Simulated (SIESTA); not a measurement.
Runs of SIESTA 5.4.2 on Bi2O3. The structure is trigonal, space group P-3m1 (No. 164). The conventional cell has a = 3.854 Å, b = 3.854 Å, c = 5.927 Å, α = 90.00°, β = 90.00°, γ = 120.00°. Bi (site symmetry 3m) has 4 O at 2.30 to 2.34 Å as nearest neighbours. O (site symmetry -3m) is surrounded by 6 Bi at 2.65 Å. Around O (site symmetry 3m) lie 4 Bi at 2.30 to 2.34 Å. Measurements of this composition are mostly on another form, of space group No. 14.

```tsv
task	level	potentials or basis	k mesh	gap on the mesh (eV)	pressure (GPa)	V0 of scaled cells (Å³/atom)	B0 (GPa)	largest force (eV/Å)
equation of state	LDA	PseudoDojo 0.4 standard (LDA files), DZP (energy shift 0.003 Ry; two zetas on semicore shells)	6 × 6 × 4	-	-	15.15	(b)	-
equation of state	PBEsol	PseudoDojo 0.4 standard (PBEsol files), DZP (energy shift 0.003 Ry; two zetas on semicore shells)	6 × 6 × 4	-	-	15.55	141	-
band structure	PBEsol	PseudoDojo 0.4 standard (PBEsol files), DZP (energy shift 0.003 Ry; two zetas on semicore shells)	8 × 8 × 5	1.21	2.9	-	-	0.57
band structure	LDA	PseudoDojo 0.4 standard (LDA files), DZP (energy shift 0.003 Ry; two zetas on semicore shells)	8 × 8 × 5	1.24	(a)	-	-	(c)
```

Alike in all rows: no spin polarisation; cell as given; smearing fermi-dirac 0.05 eV; grid cutoff 800 Ry; energy shift 0.003 Ry.

Task: Estimate the missing entries.

Result: (a) -0.9; (b) 152; (c) 0.40.

Caveats: the basis of atomic orbitals isn't converged, which shifts pressures, moduli and gaps; the cell was scaled at fixed shape and fractional positions, which overstates the stiffness of a crystal with free parameters, most of all of layers and chains (some runs); spin-orbit coupling is left out, which moves the levels of the heavy elements (some runs); spin-orbit coupling is left out, which as a rule narrows the gap of such compounds by several tenths of an eV (some runs); the mesh misses the band edges, which the band path finds closer together (some runs).

A k mesh can miss the band edges, and the runs leave out spin-orbit coupling on Bi.

Wall time of the runs with 5 atoms in the input: LDA band structure, 91 s; PBEsol band structure, 95 s; LDA equation of state, 9.6 min; PBEsol equation of state, 11 min. They ran on one thread of Arm Neoverse V1 or Intel Xeon Platinum 8375C (Ice Lake). The times give a sense of scale, and aren't a controlled comparison. The hosts were shared with other jobs.
